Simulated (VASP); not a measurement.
# Ga2AsP (R3m) in VASP: further runs

Runs on Ga2AsP. Level: PBEsol. Tasks: single point.

Everything below comes from runs of VASP 6.6.1. Logs are shortened: lines on timing, memory, paths and dates and some standing lists are left out, and cuts for length are marked.

## Step 1: The structure

Symmetry: R3m, No. 160, trigonal system. Conventional cell: a = 3.930 Å, b = 3.930 Å, c = 19.252 Å, α = 90.00°, β = 90.00°, γ = 120.00°. As (site symmetry 3m) has 4 Ga at 2.42 to 2.45 Å as nearest neighbours. Ga (site symmetry 3m) has 1 P at 2.36 Å and 3 As at 2.42 Å as nearest neighbours. Around Ga (site symmetry 3m) lie 3 P at 2.39 Å and 1 As at 2.45 Å. P (site symmetry 3m) has 4 Ga at 2.36 to 2.39 Å as nearest neighbours.

The cell comes from a database or a generator and needn't be the stable form of this composition.

## Step 2: Single point, PBEsol

File INCAR:

```
PREC = Accurate ; ENCUT = 460
EDIFF = 0.01 ; ISMEAR = 0
SIGMA = 0.1 ; LREAL = False
LASPH = True ; NELM = 100
ALGO = Normal ; ISIF = 2
LWAVE = False ; LCHARG = False
GGA = PS ; ADDGRID = False
```

File KPOINTS:

```
regular mesh
0
Gamma
  6 6 6
```

File POSCAR:

```
Ga2AsP
1.0
    1.9651094380      1.1345564630      6.4172648725
   -1.9651094380      1.1345564630      6.4172648725
    0.0000000000     -2.2691129260      6.4172648725
As Ga P
1 2 1
Direct
    0.8878140000      0.8587490000      0.8719230000
    0.5139120000      0.4620610000      0.5269520000
    0.0102050000      0.0016220000      0.0001780000
    0.3712030000      0.3707640000      0.3937200000
```

Potentials or basis: VASP PAW PBE potentials, release 64 (As, Ga_d, P).

Launch:

```console
$ cat potpaw_PBE.64/As/POTCAR potpaw_PBE.64/Ga_d/POTCAR potpaw_PBE.64/P/POTCAR > POTCAR
$ mpirun -np 1 vasp_std > vasp.out
```

OUTCAR:

```text
PREC = Accurate
   ENCUT = 460
   EDIFF = 0.01
   ISMEAR = 0
   LREAL = False
   LASPH = True
   NELM = 100
   ISIF = 2
   GGA = PS

 Found    112 irreducible k-points:

 Following reciprocal coordinates:
            Coordinates               Weight
  0.000000  0.000000  0.000000      1.000000
  0.166667  0.000000 -0.000000      2.000000
  0.000000  0.166667 -0.000000      2.000000
 -0.000000 -0.000000  0.166667      2.000000
  0.333333  0.000000  0.000000      2.000000
  0.000000  0.333333  0.000000      2.000000
   k-points           NKPTS =    112   k-points in BZ     NKDIM =    112   number of bands    NBANDS=     22
   number of dos      NEDOS =    301   number of ions     NIONS =      4
   total plane-waves  NPLWV = 110592
   dimension x,y,z NGX =    48 NGY =   48 NGZ =   48
   dimension x,y,z NGXF=    96 NGYF=   96 NGZF=   96
   ions per type =               1   2   1
   NGX,Y,Z   is equivalent  to a cutoff of  11.72, 11.72, 11.72 a.u.
   NGXF,Y,Z  is equivalent  to a cutoff of  23.45, 23.45, 23.45 a.u.
 SYSTEM =  unknown system
   PREC   = accura    normal or accurate (medium, high low for compatibility)
   ISTART =      0    job   : 0-new  1-cont  2-samecut
   ICHARG =      2    charge: 1-file 2-atom 10-const
   ISPIN  =      1    spin polarized calculation?
   LNONCOLLINEAR =      F non collinear calculations
   LSORBIT =      F    spin-orbit coupling
   LASPH  =      T    aspherical Exc in radial PAW
   ENCUT  =  460.0 eV  33.81 Ry    5.81 a.u.  11.90 11.90 11.90*2*pi/ulx,y,z
   NELM   =    100;   NELMIN=  2; NELMDL= -5     # of ELM steps
   EDIFF  = 0.1E-01   stopping-criterion for ELM
   LREAL  =      F    real-space projection
   EDIFFG = 0.1E+00   stopping-criterion for IOM
   NSW    =      0    number of steps for IOM
   IBRION =     -1    ionic relax: 0-MD 1-quasi-New 2-CG
   NFREE  =      0    steps in history (QN), initial steepest desc. (CG)
   ISIF   =      2    stress and relaxation
   ISYM   =      2    0-nonsym 1-usesym 2-fastsym
   POTIM  = 0.5000    time-step for ionic-motion
   TEBEG  =    0.0;   TEEND  =   0.0 temperature during run
   PSTRESS=    0.0 pullay stress
   NELECT =      36.0000    total number of electrons
   NUPDOWN=      -1.0000    fix difference up-down
   EMIN   =  10.00;   EMAX   =-10.00  energy-range for DOS
   EFERMI =   0.00;   METHOD = LEGACY
   ISMEAR =     0;   SIGMA  =   0.10  broadening in eV -4-tet -1-fermi 0-gaus
   EFERMI_NEDOS =   21; number of points for ismear=-14 and -15
   IALGO  =     38    algorithm
   IMIX   =      4    mixing-type and parameters
     AMIX     =   0.40;   BMIX     =  1.00
     AMIX_MAG =   1.60;   BMIX_MAG =  1.00
  volume/ion in A,a.u.               =      21.46       144.83
  Fermi-wavevector in a.u.,A,eV,Ry     =   1.225381  2.315633 20.429929  1.501557
  Thomas-Fermi vector in A             =   2.360421
   LORBIT       =      0    0 simple, 1 ext, 2 COOP (PROOUT), +10 PAW based schemes
   GGA     = PS    functional components
   LHFCALC =     F    Hartree Fock is set to
   AEXX    =    0.0000 exact exchange contribution
   IVDW    =     0    specifies the selected vdW correction
   LEPSILON=     F    determine dielectric tensor
   LRPA    =     F    only Hartree local field effects (RPA)
 non-spin polarized calculation
 Gauss-broadening in eV      SIGMA  =   0.10
  energy-cutoff  :      460.00
  volume of cell :       85.84
 maximum number of plane-waves:      1942
   NGX = 23   NGY = 23   NGZ = 23

 number of electron      36.0000000 magnetization

 Free energy of the ion-electron system (eV)
  ---------------------------------------------------
  ext. energy  EPLUGINS =         0.00000000
  ---------------------------------------------------
  free energy    TOTEN  =       -18.81823411 eV

  energy without entropy =      -18.81823411  energy(sigma->0) =      -18.81823411

 E-fermi :   4.7238     XC(G=0):  -9.8900

 val. band max:        4.2615832886   @ k =   0.0000   0.0000   0.0000
 cond. band min:       5.2006499110   @ k =   0.0000   0.0000   0.0000
 fundamental gap:      0.9390666224
 Fermi energy:         4.7237548517

 k-point     1 :       0.0000    0.0000    0.0000
  band No.  band energies     occupation
      1     -10.5918      2.00000
      2     -10.5197      2.00000
      3     -10.4994      2.00000
      4     -10.4417      2.00000
      5     -10.4293      2.00000
      6     -10.4225      2.00000
[... 14 lines left out ...]
     21       7.8011      0.00000
     22       7.8548      0.00000

 k-point     2 :       0.1667    0.0000   -0.0000
  band No.  band energies     occupation
      1     -10.5967      2.00000
      2     -10.5216      2.00000
      3     -10.4965      2.00000
      4     -10.4434      2.00000
      5     -10.4255      2.00000
      6     -10.4226      2.00000
[... 14 lines left out ...]
     21       7.5338      0.00000
     22       8.5030      0.00000

 k-point     3 :       0.0000    0.1667   -0.0000
  band No.  band energies     occupation
      1     -10.5971      2.00000
      2     -10.5253      2.00000
      3     -10.4897      2.00000
      4     -10.4426      2.00000
      5     -10.4269      2.00000
      6     -10.4224      2.00000
[... 14 lines left out ...]
     21       7.5144      0.00000
     22       8.6019      0.00000

 k-point     4 :      -0.0000   -0.0000    0.1667
  band No.  band energies     occupation
      1     -10.5988      2.00000
      2     -10.5152      2.00000
      3     -10.5044      2.00000
      4     -10.4443      2.00000
      5     -10.4291      2.00000
      6     -10.4182      2.00000
[... 14 lines left out ...]
     21       7.5620      0.00000
     22       8.6365      0.00000

 k-point     5 :       0.3333    0.0000    0.0000
  band No.  band energies     occupation
      1     -10.6150      2.00000
      2     -10.5334      2.00000
      3     -10.4802      2.00000
      4     -10.4456      2.00000
      5     -10.4296      2.00000
      6     -10.4159      2.00000
[... 14 lines left out ...]
     21       8.0353      0.00000
     22       9.6899      0.00000

 k-point     6 :       0.0000    0.3333    0.0000
  band No.  band energies     occupation
      1     -10.6167      2.00000
      2     -10.5342      2.00000
      3     -10.4695      2.00000
      4     -10.4458      2.00000
      5     -10.4323      2.00000
      6     -10.4166      2.00000
[... 14 lines left out ...]
     21       7.9881      0.00000
     22       9.8204      0.00000

 [... further k-points ...]

------------------------ aborting loop because EDIFF is reached ----------------------------------------

  FORCE on cell =-STRESS in cart. coord.  units (eV):
  Direction    XX          YY          ZZ          XY          YZ          ZX
  --------------------------------------------------------------------------------------
  -------------------------------------------------------------------------------------
  Total       -3.3348772     -4.2708145     -4.9466975     -0.5088043     -0.2012559      0.3753719
  in kB      -62.2409711    -79.7089740    -92.3234162     -9.4961445     -3.7561698      7.0058088
  external PRESSURE =     -78.0911204 kB  Pullay stress =       0.0000000 kB

 VOLUME and BASIS-vectors are now :
 -----------------------------------------------------------------------------
  energy-cutoff  :      460.00
  volume of cell :       85.84
      direct lattice vectors                 reciprocal lattice vectors
     1.965109438  1.134556463  6.417264872     0.254438756  0.146900284  0.051943209
    -1.965109438  1.134556463  6.417264872    -0.254438756  0.146900284  0.051943209
     0.000000000 -2.269112926  6.417264872     0.000000000 -0.293800568  0.051943209

 POSITION                                       TOTAL-FORCE (eV/Angst)
 -----------------------------------------------------------------------------------
      0.05712      0.00308     16.80352         0.569377     -0.944174      1.084066
      0.10189     -0.08842      9.64467        -0.638906      0.932395     -0.587137
      0.01687      0.01301      0.07704        -0.105197     -0.534177     -0.135972
      0.00086     -0.05159      7.28800         0.174726      0.545956     -0.360956
 -----------------------------------------------------------------------------------
    total drift:                               -0.001594     -0.001995     -0.005412

  FREE ENERGIE OF THE ION-ELECTRON SYSTEM (eV)
  ---------------------------------------------------
  free  energy   TOTEN  =       -18.8182341058 eV

  energy  without entropy=      -18.8182341058  energy(sigma->0) =      -18.81823411
```

Run time: 94 s. Hardware: 1 thread of Intel Xeon 6975P-C (Granite Rapids), shared host; peak memory 0.44 GiB.

These settings aren't checked as converged: the numbers below hold their error.

Results:

```yaml
Free_energy: -18.8182 eV
Pressure: -7.8 GPa
Largest_force: 1.546 eV/Å
Band_gap_on_the_k_mesh: 0.94 eV, direct
```

Caveat: the PAW data sets were made with another functional, which shifts forces and pressure a little.

## Step 3: Single point, PBEsol

Edit INCAR of step 2 so:

```diff
@@ -1,3 +1,3 @@
 PREC = Accurate ; ENCUT = 460
-EDIFF = 0.01 ; ISMEAR = 0
+EDIFF = 0.001 ; ISMEAR = 0
 SIGMA = 0.1 ; LREAL = False
```

KPOINTS is that of step 2.

File POSCAR:

```
Ga2AsP
1.0
    1.9651094380      1.1345564630      6.4172648725
   -1.9651094380      1.1345564630      6.4172648725
    0.0000000000     -2.2691129260      6.4172648725
As Ga P
1 2 1
Direct
    0.8750665300      0.8750665300      0.8750665300
    0.4975089600      0.4975089600      0.4975089600
    0.0024443000      0.0024443000      0.0024443000
    0.3749802200      0.3749802200      0.3749802200
```

Potentials or basis: VASP PAW PBE potentials, release 64 (As, Ga_d, P).

Launch:

```console
$ cat potpaw_PBE.64/As/POTCAR potpaw_PBE.64/Ga_d/POTCAR potpaw_PBE.64/P/POTCAR > POTCAR
$ mpirun -np 1 vasp_std > vasp.out
```

OUTCAR:

```text
PREC = Accurate
   ENCUT = 460
   EDIFF = 0.001
   ISMEAR = 0
   LREAL = False
   LASPH = True
   NELM = 100
   ISIF = 2
   GGA = PS

 Found     32 irreducible k-points:

 Following reciprocal coordinates:
            Coordinates               Weight
  0.000000  0.000000  0.000000      1.000000
  0.166667  0.000000 -0.000000      6.000000
  0.333333  0.000000  0.000000      6.000000
  0.500000  0.000000 -0.000000      3.000000
  0.166667  0.166667 -0.000000      6.000000
  0.333333  0.166667 -0.000000     12.000000
   k-points           NKPTS =     32   k-points in BZ     NKDIM =     32   number of bands    NBANDS=     22
   number of dos      NEDOS =    301   number of ions     NIONS =      4
   total plane-waves  NPLWV = 110592
   dimension x,y,z NGX =    48 NGY =   48 NGZ =   48
   dimension x,y,z NGXF=    96 NGYF=   96 NGZF=   96
   ions per type =               1   2   1
   NGX,Y,Z   is equivalent  to a cutoff of  11.72, 11.72, 11.72 a.u.
   NGXF,Y,Z  is equivalent  to a cutoff of  23.45, 23.45, 23.45 a.u.
 SYSTEM =  unknown system
   PREC   = accura    normal or accurate (medium, high low for compatibility)
   ISTART =      0    job   : 0-new  1-cont  2-samecut
   ICHARG =      2    charge: 1-file 2-atom 10-const
   ISPIN  =      1    spin polarized calculation?
   LNONCOLLINEAR =      F non collinear calculations
[... 56 lines left out ...]
 cond. band min:       5.1558209571   @ k =   0.0000   0.0000   0.0000
 fundamental gap:      0.9209120735
 Fermi energy:         4.6816902102

 k-point     1 :       0.0000    0.0000    0.0000
  band No.  band energies     occupation
      1     -10.6566      2.00000
      2     -10.5929      2.00000
      3     -10.5929      2.00000
      4     -10.5218      2.00000
      5     -10.5218      2.00000
      6     -10.4964      2.00000
[... 139 lines left out ...]
     21       8.0821      0.00000
     22       8.5489      0.00000

 [... further k-points ...]

------------------------ aborting loop because EDIFF is reached ----------------------------------------

  FORCE on cell =-STRESS in cart. coord.  units (eV):
  Direction    XX          YY          ZZ          XY          YZ          ZX
  --------------------------------------------------------------------------------------
  -------------------------------------------------------------------------------------
  Total        0.2961571      0.2961571      0.2496459      0.0000000      0.0000000     -0.0000000
  in kB        5.5273717      5.5273717      4.6593027      0.0000000      0.0000000     -0.0000000
  external PRESSURE =       5.2380154 kB  Pullay stress =       0.0000000 kB

 VOLUME and BASIS-vectors are now :
 -----------------------------------------------------------------------------
  energy-cutoff  :      460.00
  volume of cell :       85.84
      direct lattice vectors                 reciprocal lattice vectors
     1.965109438  1.134556463  6.417264872     0.254438756  0.146900284  0.051943209
    -1.965109438  1.134556463  6.417264872    -0.254438756  0.146900284  0.051943209
     0.000000000 -2.269112926  6.417264872     0.000000000 -0.293800568  0.051943209

 POSITION                                       TOTAL-FORCE (eV/Angst)
 -----------------------------------------------------------------------------------
      0.00000      0.00000     16.84660         0.000000     -0.000000      0.022032
      0.00000      0.00000      9.57794         0.000000      0.000000     -0.024865
      0.00000      0.00000      0.04706         0.000000      0.000000      0.021826
      0.00000      0.00000      7.21904         0.000000      0.000000     -0.018993
 -----------------------------------------------------------------------------------
    total drift:                                0.000000     -0.000000     -0.002277

  FREE ENERGIE OF THE ION-ELECTRON SYSTEM (eV)
  ---------------------------------------------------
  free  energy   TOTEN  =       -18.9525917220 eV

  energy  without entropy=      -18.9525917219  energy(sigma->0) =      -18.95259172
```

stdout:

```text
POSCAR found type information on POSCAR AsGaP
 POSCAR found :  3 types and       4 ions
 scaLAPACK will be used
 -----------------------------------------------------------------------------
|                                                                             |
|                                                                             |
|     You enforced a specific xc type in the INCAR file but a different       |
|     I HOPE YOU KNOW WHAT YOU ARE DOING!                                     |
|                                                                             |
 -----------------------------------------------------------------------------

 LDA part: xc-table for (Slater+PW92), standard interpolation
 POSCAR, INCAR and KPOINTS ok, starting setup
 FFT: planning ... GRIDC
 FFT: planning ... GRID_SOFT
 FFT: planning ... GRID
 WAVECAR not read
 entering main loop
```

Run time: 34 s. Hardware: 1 thread of Intel Xeon 6975P-C (Granite Rapids), shared host; peak memory 0.34 GiB.

These settings aren't checked as converged: the numbers below hold their error.

What came out:

- Free energy: -18.9526 eV
- Pressure: 0.5 GPa
- Largest force: 0.025 eV/Å
- Band gap on the k mesh: 0.92 eV, direct

Caveat: the PAW data sets were made with another functional, which shifts forces and pressure a little.

## Step 4: Single point, PBEsol

INCAR is that of step 3.

KPOINTS is that of step 3.

File POSCAR:

```
Ga2AsP
1.0
    1.9651094380      1.1345564630      6.4172648725
   -1.9651094380      1.1345564630      6.4172648725
    0.0000000000     -2.2691129260      6.4172648725
As Ga P
1 2 1
Direct
    0.8878140000      0.8587490000      0.8719230000
    0.5139120000      0.4620610000      0.5269520000
    0.0102050000      0.0016220000      0.0001780000
    0.3712030000      0.3707640000      0.3937200000
```

Launch:

```console
$ cat potpaw_PBE.64/As/POTCAR potpaw_PBE.64/Ga_d/POTCAR potpaw_PBE.64/P/POTCAR > POTCAR
$ mpirun -np 1 vasp_std > vasp.out
```

Run time: 1.8 min. Hardware: 1 thread of Intel Xeon 6975P-C (Granite Rapids), shared host; peak memory 0.44 GiB.

These settings aren't checked as converged: the numbers below hold their error.

Results:

```yaml
Free_energy: -18.8181 eV
Pressure: 1.3 GPa
Largest_force: 1.548 eV/Å
Band_gap_on_the_k_mesh: 0.93 eV, direct
```

Caveat: the PAW data sets were made with another functional, which shifts forces and pressure a little.
